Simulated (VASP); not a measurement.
The system is KPH2O4.

```xyz
16
Lattice="0.0000 5.2650 3.4500 5.2200 0.0000 3.4500 5.2200 5.2650 0.0000" Properties=species:S:1:pos:R:3 pbc="T T T"
K     5.2200    5.2650    3.3672
K     7.8300    7.8975    5.0922
H     4.8285    1.9796    2.5289
H     5.6115    8.5504    2.5289
H     2.2185    5.9179    4.2538
H     8.2215    4.6121    4.2538
P     0.0000    0.0000    0.0000
P     2.6100    2.6325    1.7250
O     5.5802    6.4865    5.9961
O    10.0798    9.3085    5.9961
O     2.9702    6.6760    4.2711
O     7.4698    3.8540    4.2711
O     6.4310   10.1667    4.3022
O     9.2290    5.6283    4.3022
O     3.8210    2.9958    2.5772
O     6.6190    7.5342    2.5772
```

Measurements of this composition are mostly on another form, of space group No. 122.

Base run:

- Program: VASP 6.6.1
- Functional: PBE
- Potentials or basis: VASP PAW PBE potentials, release 64 (K_sv, H, P, O)
- Cutoff: 520 eV
- k mesh: 5 × 5 × 5
- Occupations: fermi-dirac, width 0.02 eV
- Spin: no spin polarisation

Its results: band gap on the k mesh 5.66 eV, direct; pressure 3.9 GPa; largest force 1.344 eV/Å.

Q: The run is repeated on the same cell with these changes: functional from PBE to LDA; potentials or basis from VASP PAW PBE potentials, release 64 (K_sv, H, P, O) to VASP PAW LDA potentials, release 64 (K_sv, H, P, O). What comes out?

A: Band gap on the k mesh 5.38 eV, direct; pressure -2.1 GPa; largest force 1.271 eV/Å.

Caveats: an odd mesh through Γ misses points on the zone boundary, where band edges often lie; forces of over 1 eV/Å show positions far from the minimum, so gaps and moduli don't describe the material at rest.

Run times: of two timed runs behind this (inputs of 16 atoms), the shorter took 6.7 min of wall time and the longer 7.5 min, on one MPI rank of AMD EPYC 9R45 (Zen 5). Launch command: `mpirun -np 1 vasp_std > vasp.out`. The hosts were shared with other jobs.
